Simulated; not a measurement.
# Elastic constants of AlGaAs2: input and output

Method: DFT PBE, scalar-relativistic, plane waves, PAW.

Launched with:
```bash
dft run input.yaml --threads 2 --pin off --max-ram 7168MiB --backend cpu --events-out ev --progress --plain --runs-dir out
```

Input (bare energies are in eV):
```yaml
crystal:
  lattice:
    - [2.0286926602, 1.1712662535, 6.6235789035]
    - [-2.0286926602, 1.1712662535, 6.6235789035]
    - [0.0, -2.342532507, 6.6235789035]
  atoms:
    - { symbol: Al, position: [0.999734901, 0.999734901, 0.999734901] }
    - { symbol: Ga, position: [0.5001568866, 0.5001568866, 0.5001568866] }
    - { symbol: As, position: [0.1246494072, 0.1246494072, 0.1246494072] }
    - { symbol: As, position: [0.6254598052, 0.6254598052, 0.6254598052] }
basis:
  ecutwfc: 420
kpoints:
  mp_grid: { grid: [12, 12, 12] }
hamiltonian:
  xc: pbe
scf:
  occupations: { method: fixed }
output:
  forces: true
  stress: true
  eigenvalues: true
  polarization: {}
elastic:
  mode: clamped_ion
  stencil: two_point
```

From the output:
```
--- Elastic constants: 3 strain directions × 2 members + reference (group order 6) ---
  dense FFT box of the reference and of every strained cell: 48×48×48
  strains applied: 11, 33, 23; error gains: componentwise 1.00 (the most a stress slope's error grows in a printed constant), spectral 1.41 (1 for all six strains in a standard setting)
  C = ∂σ_k/∂η_j (tension-positive GPa; Voigt order 11 22 33 23 13 12):
       142.392     31.740     18.232    -18.971      0.000      0.000
        31.740    142.392     18.232     18.971      0.000      0.000
        18.228     18.228    155.140     -0.000      0.000      0.000
       -18.972     18.972      0.000     41.370      0.000      0.000
         0.000     -0.000      0.000     -0.000     41.370    -18.972
        -0.000      0.000     -0.000      0.000    -18.971     55.326
  reference stress σ⁰ (GPa):     -0.000     -0.000     -0.001     -0.000     -0.000     -0.000
  C* (energy form; C + prestress term) asymmetry max|C*_kj − C*_jk| = 4.716e-3 GPa — a small one proves nothing (zero by symmetry where the batch's group is 432, −43m or m−3m); a large one is finite-difference/SCF noise where every solve ...
  moduli (Voigt/Reuss/Hill, GPa): K = 64.04/64.04/64.04   G = 52.39/43.54/47.97   E = 115.15   ν = 0.200
  mechanically stable: yes (min eigenvalue of sym C = 28.13 GPa)
  e, the proper piezoelectric tensor (elastic.mode: clamped_ion; C/m²; rows x y z; Voigt order 11 22 33 23 13 12):
       0.00000   -0.00000    0.00000   -0.00000    0.46299   -0.63630
      -0.63630    0.63630   -0.00000    0.46299    0.00000    0.00000
       0.44471    0.44471   -0.89204    0.00000    0.00000    0.00000
  ±, each entry's uncertainty from the finite density of the strings (C/m²), an estimate: the size of the correction for it that the entry includes:
       0.00000    0.00000    0.00000    0.00000    0.00156    0.00135
       0.00135    0.00135    0.00000    0.00156    0.00000    0.00000
       0.01400    0.01400    0.00069    0.00000    0.00000    0.00000
  the group's symmetry takes up to 8.2e-6 C/m² out of the measured responses: error of the strings' finite density and of the mesh across them, as far as it breaks the symmetry (raise kpoints.mp_grid and any string_points); the largest step ...
  strain η (Voigt 11):  stress-route row diagonal C_11 = 142.39 GPa, energy-path curvature d²(F+E_count+ΔE)/dδ²/Ω₀ = 142.41 GPa
         δ    σ_11 (GPa) F (eV) n_scf n_hpsi n_pw
    -2.000e-3      -0.2872      -14034.4653958      12  339625   1858
     2.000e-3       0.2823      -14034.4653988      12  334892   1866
  strain η (Voigt 33):  stress-route row diagonal C_33 = 155.14 GPa, energy-path curvature d²(F+E_count+ΔE)/dδ²/Ω₀ = 155.11 GPa
         δ    σ_33 (GPa) F (eV) n_scf n_hpsi n_pw
    -2.000e-3      -0.3141      -14034.4653812      12  133322   1857
     2.000e-3       0.3065      -14034.4653849      12  132521   1871
  strain η (Voigt 23):  stress-route row diagonal C_44 = 41.37 GPa, energy-path curvature d²(F+E_count+ΔE)/dδ²/Ω₀ = 41.38 GPa
         δ    σ_23 (GPa) F (eV) n_scf n_hpsi n_pw
    -2.000e-3      -0.0829      -14034.4655161      11  311925   1863
     2.000e-3       0.0826      -14034.4655164      11  311778   1864
--- Formal polarisation (Berry phase): one branch of a lattice of values; only differences between neighbouring runs are physical ---
  axis mesh electronic ionic p = total spread (rad) least overlap resolved gap  δp at fixed H ≤   (phases in cycles; p mod 1; gap in eV; gap and δp judge the states as solved, not the mesh's step, its ...
  b1    12×12×12       -0.50407547    20.75288241    20.24880695      0.183817         0.8113        0.6828           9.5e-6
  b2    12×12×12       -0.50407547    20.75288241    20.24880695      0.183817         0.8113        0.6828           9.5e-6
  b3    12×12×12       -0.50407547    20.75288241    20.24880695      0.183817         0.8113        0.6828           9.5e-6
  quantum along a1:   0.07439923 e/Å² =   119.200710 µC/cm²
  quantum along a2:   0.07439923 e/Å² =   119.200710 µC/cm²
  quantum along a3:   0.07439923 e/Å² =   119.200710 µC/cm²
  P = (  0.00000000,  -0.00000000,   4.26086285) e/Å² = (    0.000000,    -0.000000,  6826.654906) µC/cm²  (mod the quanta)
```

Time: 12 min on 2 threads of Intel(R) Xeon(R) Processor @ 2.70GHz (shared host), peak memory 2 GiB.

Clamped-ion constants are upper bounds: once the atoms relax, a strain can turn out softer or unstable.